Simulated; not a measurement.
## Ti2FeS4: constraining the magnetisation

The cell (7 atoms) is Ti2FeS4 as a measured crystal structure (space group C2/m). Sizeable forces remain on the atoms, so the positions aren't those of the computed minimum. Source: COD entry 9012121; the sample's temperature and pressure aren't taken into account, and it need not be the stable phase.

```
Fe Ti S
1.0
     6.66979   -1.71850    0.00000
     6.66979    1.71850    0.00000
    -2.64731    0.00000    5.33197
Fe Ti S
1 2 4
Direct
  0.00000 0.00000 0.00000
  0.75000 0.75000 0.75000
  0.25000 0.25000 0.25000
  0.62500 0.62500 0.95833
  0.37500 0.37500 0.04167
  0.12500 0.12500 0.45833
  0.87500 0.87500 0.54167
```

Numbers behind element symbols give the atom's place in this list.

These are results of an electronic-structure code, DFT, PBE, PAW, plane waves, scalar-relativistic, not measurements.

```
Plane-wave cutoff : 420 eV
k-point mesh      : 6×6×4 (Γ-centred)
Occupations       : Fermi–Dirac smearing, 0.1 eV
```

The total moment includes the space between the atomic spheres.

For a metal this mesh leaves errors of several meV/atom.

The total moment of the cell is held fixed (separate Fermi levels for the two spins), shared at the start among the Fe, Ti atoms with one sign; no search for lower states follows. Energies are free energies per cell above the lowest run, the runs with a free moment included. A row is the solution that its start led to, not a proven minimum at that M. The run at M = 0 starts without moments and gives the spin-unpolarised solution; a state with cancelling moments wasn't tried, and may lie lower. The program warns that the SCF threshold is loose for stress, so pressures can be off by 0.1 GPa or more.

The run at M = 2.22 μB took 25 s on 2 threads of Arm Neoverse V2, on a shared host, peak memory 0.63 GiB.

```json
{"fixed M (μB/cell)": "0.00", "F − F(lowest) (meV/cell)": "553", "moments of Fe1 Ti2 Ti3 (μB)": "0.00 0.00 0.00", "absolute moment (μB)": "0.00", "pressure (GPa)": "-8.9"}
{"fixed M (μB/cell)": "0.55", "F − F(lowest) (meV/cell)": "419", "moments of Fe1 Ti2 Ti3 (μB)": "1.57 -0.38 -0.38", "absolute moment (μB)": "2.80", "pressure (GPa)": "-7.2"}
{"fixed M (μB/cell)": "1.11", "F − F(lowest) (meV/cell)": "269", "moments of Fe1 Ti2 Ti3 (μB)": "2.13 -0.40 -0.40", "absolute moment (μB)": "3.48", "pressure (GPa)": "-6.1"}
{"fixed M (μB/cell)": "1.66", "F − F(lowest) (meV/cell)": "114", "moments of Fe1 Ti2 Ti3 (μB)": "2.56 -0.40 -0.40", "absolute moment (μB)": "3.94", "pressure (GPa)": "-5.1"}
{"fixed M (μB/cell)": "2.22", "F − F(lowest) (meV/cell)": "9", "moments of Fe1 Ti2 Ti3 (μB)": "2.79 -0.32 -0.32", "absolute moment (μB)": "4.02", "pressure (GPa)": "-4.5"}
{"fixed M (μB/cell)": "2.77", "F − F(lowest) (meV/cell)": "6", "moments of Fe1 Ti2 Ti3 (μB)": "2.86 -0.15 -0.15", "absolute moment (μB)": "3.68", "pressure (GPa)": "-4.4"}
{"fixed M (μB/cell)": "3.33", "F − F(lowest) (meV/cell)": "48", "moments of Fe1 Ti2 Ti3 (μB)": "2.93 0.02 0.02", "absolute moment (μB)": "3.57", "pressure (GPa)": "-4.1"}
{"fixed M (μB/cell)": "3.88", "F − F(lowest) (meV/cell)": "122", "moments of Fe1 Ti2 Ti3 (μB)": "2.99 0.19 0.19", "absolute moment (μB)": "3.98", "pressure (GPa)": "-3.6"}
{"fixed M (μB/cell)": "4.44", "F − F(lowest) (meV/cell)": "228", "moments of Fe1 Ti2 Ti3 (μB)": "3.06 0.36 0.36", "absolute moment (μB)": "4.50", "pressure (GPa)": "-2.9"}
```

The lowest fixed-moment run is the one at M = 2.77 μB (6 meV). With the constraint released: “parallel moments scaled by 0.1, free total moment [Fe1 0.40, Ti2 0.10, Ti3 0.10 μB]” ends at 2.50 μB, 0 meV; “parallel moments, free total moment [Fe1 4.00, Ti2 1.00, Ti3 1.00 μB]” ends at 2.50 μB, 0 meV. No free run was started from opposed moments. At M = 0.55, 1.11, 1.66, 2.22 μB the absolute moment far exceeds M, as opposite spins partly cancel within or between atoms, so the M = 0 row needn't join the others.
